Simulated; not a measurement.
## ZrRu: levels with and without spin–orbit coupling

```xyz
2
Lattice="3.2500 0.0000 0.0000 0.0000 3.2500 0.0000 0.0000 0.0000 3.2500" Properties=species:S:1:pos:R:3 pbc="T T T"
Zr    1.6250    1.6250    1.6250
Ru    0.0000    0.0000    0.0000
```

Atoms are numbered in the order listed.

The cell is COD entry 1539013, as deposited and not checked against the literature; nothing was relaxed.

All numbers are computed: DFT, PBE, all-electron LAPW, scalar-relativistic; DFT, PBE, all-electron LAPW, Dirac equation with spin-orbit coupling.

The runs use a Γ-centred 13×13×13 k mesh, Fermi–Dirac smearing of 0.08 eV, basis error target 0.25 meV/atom, no spin polarisation.

Levels between -4 and 2 eV, each run counted from its own valence-band top where it has a gap, else its Fermi level. Scalar levels are listed once for both spins; with the coupling every spinor state is counted. Levels near the edges of the range can cross them.

Q: At Γ (0.000, 0.000, 0.000) the scalar-relativistic levels are -1.64 (×3), 1.78 (×2). What are they with spin–orbit coupling?

A: -1.70 (×4), -1.52 (×2), 1.79 (×4).

Q: At X (0.000, 0.500, 0.000) the scalar-relativistic levels are -3.56, -3.26, -3.19, -1.70 (×2), -1.10, -0.93, 1.08 (×2), 1.22. What are they with spin–orbit coupling?

A: -3.57 (×2), -3.26 (×2), -3.21 (×2), -1.79 (×2), -1.63 (×2), -1.10 (×2), -0.91 (×2), 1.03 (×2), 1.14 (×2), 1.23 (×2).

Q: At M (0.500, 0.500, 0.000) the scalar-relativistic levels are -3.13 (×2), 0.03, 0.63, 1.61 (×2). What are they with spin–orbit coupling?

A: -3.17 (×2), -3.09 (×2), 0.03 (×2), 0.63 (×2), 1.60 (×2), 1.60 (×2).

Cost: of two timed runs behind this (inputs of 2 atoms), the shorter took 49 s of wall time and the longer 7.1 min, on one thread of Arm Neoverse V1 or Intel Xeon Platinum 8488C (Sapphire Rapids). Launch command: `dft run input.yaml --threads 1 --pin off --max-ram 2048MiB --backend cpu --events-out ev --progress --plain --runs-dir out`. The hosts were shared with other jobs. The program was a development build.
